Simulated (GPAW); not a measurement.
Runs of GPAW 26.7.0 on MnPt3. The structure is cubic, space group Pm-3m (No. 221). The conventional cell has a = 3.900 Å, b = 3.900 Å, c = 3.900 Å, α = 90.00°, β = 90.00°, γ = 90.00°. Around Pt (site symmetry 4/mmm) lie 8 Pt at 2.76 Å and 4 Mn at 2.76 Å. Mn (site symmetry m-3m) is surrounded by 12 Pt at 2.76 Å. 

| level | gap on the mesh (eV) | pressure (GPa) | moment (μB) | relaxed volume (Å³/atom) |
| --- | --- | --- | --- | --- |
| PBEsol+D3 | none | -0.1 | 4.02 | (c) |
| PBEsol+D3(BJ) | none | -0.1 | 4.02 | 14.14 |
| PBEsol+D4 | none | 0.0 | (a) | 14.31 |
| PBEsol | none | 0.2 | (b) | 14.52 |
| PBEsol+D3(BJ)+ATM | none | 0.0 | 4.03 | 14.25 |

Alike in all rows: task relaxation of cell and atoms; potentials or basis PAW data sets generated in the run's folder for this functional, pw; spin collinear, ferromagnetic start; cell relaxed; k mesh 5 × 5 × 5; cutoff (eV) 600; smearing fermi-dirac 0.05 eV.

Fill in the values left out.

(a) 4.04; (b) 4.08; (c) 14.15.

Caveats: each step starts from the last one's moments, so a moment once lost doesn't come back; the real-space grid changes only in steps as the cell moves; pairwise dispersion overbinds metals, which lowers pressure and volume (some runs).

A k mesh can miss the band edges, and the runs leave out spin-orbit coupling on Pt.

A gap of «none» marks a metal or a gap under the smearing width.

Timing: 5 timed runs behind this (inputs of 4 atoms) took 2.5 to 3.6 min of wall time each (median 3.6 min), on one thread of Intel Xeon Platinum 8488C (Sapphire Rapids). For example: PBEsol cell relaxation, 2.5 min; PBEsol+D4 cell relaxation, 3.4 min; PBEsol+D3 cell relaxation, 3.6 min; PBEsol+D3(BJ) cell relaxation, 3.6 min. The times give a sense of scale, and aren't a controlled comparison. The hosts were shared with other jobs.
